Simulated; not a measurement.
## One structure type, 3 elements: KCaF3, KCaCl3, KCaBr3

Method: Kohn–Sham DFT, PBE, plane waves and PAW, scalar-relativistic, 420 eV cutoff. The cells come from the Materials Project (computed, not necessarily observed phases), with the atoms as given. Calculated pressures reach 2 GPa in size in them. Spin–orbit coupling is left out. All compounds take space group Pnma with the same Wyckoff sites and nearly the same cell shape, and differ in the element M (F, Cl, Br). Sites are named by their Wyckoff letter. V_zz in 10²¹ V/m².

```csv
M,compound,source,cell edges (Å),first shell of K on c,K on c: V_zz (η),Ca on a: V_zz (η),M on c: V_zz (η)
F,KCaF3,MP,"6.221, 8.716, 6.128",8 F at 2.65–3.06 Å,-1.17 (0.35),0.42 (0.44),1.16 (0.09)
Cl,KCaCl3,MP,"7.592, 10.458, 7.209",8 Cl at 3.13–3.68 Å,?,?,?
Br,KCaBr3,MP,"8.059, 10.975, 7.590",8 Br at 3.29–3.86 Å,-0.63 (0.51),0.30 (0.80),9.35 (0.46)
```

Question: Estimate the values withheld for KCaCl3.

Answer: K on c: -0.71 (0.39); Ca on a: -0.20 (0.67); Cl on c: 4.12 (0.39).

Cost: 3 timed runs behind this (inputs of 20 atoms) took 47 s to 2.5 min of wall time each, on one thread of Arm Neoverse V1 or Arm Neoverse V2. The hosts were shared, so the times are rough. The program was a development build.
